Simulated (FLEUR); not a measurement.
## ZnS: equation of state with RPBE

Crystal: ZnS.

```
Zn S
1.0
     0.00000    2.70200    2.70200
     2.70200    0.00000    2.70200
     2.70200    2.70200    0.00000
Zn S
1 1
Direct
  0.75000 0.75000 0.75000
  0.00000 0.00000 0.00000
```

```yaml
Program: FLEUR MaX-R8.1 (later development tree)
Task: equation of state
Functional: RPBE
Potentials_or_basis: all-electron
Basis: FLAPW
Kmax: 5.27 1/bohr
k_mesh: 9 × 9 × 9
Occupations: fermi-dirac, width 0.05 eV
Spin: no spin polarisation
```

* Equilibrium volume: 20.93 Å³/atom (rough: see the caveat)
* Bulk modulus: 62 GPa (rough)

Energy against volume, from the lowest point:
```csv
volume (Å³/atom),energy (meV/atom)
18.543,65.44
18.938,43.89
19.727,14.86
20.516,1.63
20.910,0.00
```

Caveat: the minimum lies near or beyond the end of the volumes run.
